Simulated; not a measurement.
Here is a calculation.

input.yaml

```yaml
crystal:
  lattice:
    - [0.0, 3.387, 3.387]
    - [3.387, 0.0, 3.387]
    - [3.387, 3.387, 0.0]
  atoms:
    - { symbol: Nb, position: [0.75, 0.75, 0.75] }
    - { symbol: Nb, position: [0.5, 0.5, 0.5] }
    - { symbol: Co, position: [0.125, 0.625, 0.125] }
    - { symbol: Co, position: [0.125, 0.125, 0.625] }
    - { symbol: Co, position: [0.625, 0.125, 0.125] }
    - { symbol: Co, position: [0.125, 0.125, 0.125] }
hamiltonian:
  xc: pbesol
  pseudopotentials: { kind: paw }
kpoints:
  mp_grid: { grid: [7, 7, 7] }
scf:
  occupations: { method: fermi_dirac, width: 0.05 }
output:
  forces: true
  stress: true
  eigenvalues: true
  write_density: true
  write_potential: true
  elf: true
  volumetric_format: npy
```

Potentials or basis: built-in PAW.

Run with:

```bash
$ dft run input.yaml --threads 2 --pin off --max-ram 5632MiB --backend cpu --events-out ev --progress --plain --runs-dir out
```

**Question.** Estimate the band gap on the k mesh.

**Answer.** None (metal or under the smearing width).

**Question.** Estimate the pressure.

**Answer.** -13.1 GPa.

Caveat: the PAW data sets come from PBE, with cores solved anew for the run's functional, which leaves a small shift of forces and pressure. Spin polarisation is off, so any magnetic state and its effect on volume and gap are missing.

The PBEsol single point behind this (6 atoms in its input) needed 2.1 s of wall time on 2 threads of Intel Xeon 6975P-C (Granite Rapids), with a peak memory of 0.46 GiB. The host was shared, and the program was a development build.
